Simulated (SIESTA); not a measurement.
## InRh in SIESTA: convergence with k mesh

InRh:

```
In Rh
1.0
     3.19600    0.00000    0.00000
     0.00000    3.19600    0.00000
     0.00000    0.00000    3.19600
In Rh
1 1
Direct
  0.47901 0.49434 0.48482
  0.99671 0.98685 0.99456
```

The cell isn't the ideal one: atoms moved at random, drawn with an rms of 0.05 Å.

- Program: SIESTA 5.4.2
- Task: single point
- Functional: vdW-DF-cx
- Potentials or basis: PseudoDojo 0.4 standard (PBE files)
- Basis: DZP (energy shift 0.002 Ry; radii capped at 9.5 bohr)
- Grid cutoff: 800 Ry
- Energy shift: 0.002 Ry
- k mesh: 2 × 2 × 2
- Occupations: fermi-dirac, width 0.05 eV
- Spin: no spin polarisation

These are the settings of the first run; the series varies k mesh, with any setting tied to it.

Hardware: 1 thread of Arm Neoverse V1, with other jobs on the host.

```tsv
k mesh	energy less the tightest run, at zero smearing (meV/atom)	pressure (GPa)	largest force (eV/Å)	gap on the mesh (eV)	SCF cycles	CPU time (s)	peak memory (GiB)
2 × 2 × 2	319.15	6.01	0.622	0.000	9	170	0.58
3 × 3 × 3	-32.56	1.64	0.442	1.206	11	190	0.58
4 × 4 × 4	20.29	3.08	0.502	0.000	11	200	0.58
6 × 6 × 6	1.42	2.30	0.502	0.000	10	190	0.58
7 × 7 × 7	-2.11	2.38	0.503	0.000	10	190	0.58
8 × 8 × 8	-5.32	2.30	0.503	0.000	10	200	0.58
10 × 10 × 10	0.00	2.38	0.502	0.000	10	230	0.58
```

Against the tightest run, the pressure stays within 0.1 GPa from 6 × 6 × 6 on; the largest force stays within 0.005 eV/Å from 4 × 4 × 4 on; the gap on the mesh stays within 0.01 eV from 4 × 4 × 4 on. Not settled before the last step: the energy (to 1 meV/atom). Meshes of other sizes hit other points, so gaps and Fermi surfaces needn't settle smoothly. The tightest run that finished is the yardstick and may itself not be fully converged.

Caveat, for the tightest run too: semicore shells carry a single zeta, which can move pressures by several GPa and volumes by a few percent; the potentials were made for another functional, which shifts forces and pressure; the basis of atomic orbitals isn't converged, which shifts pressures, moduli and gaps.
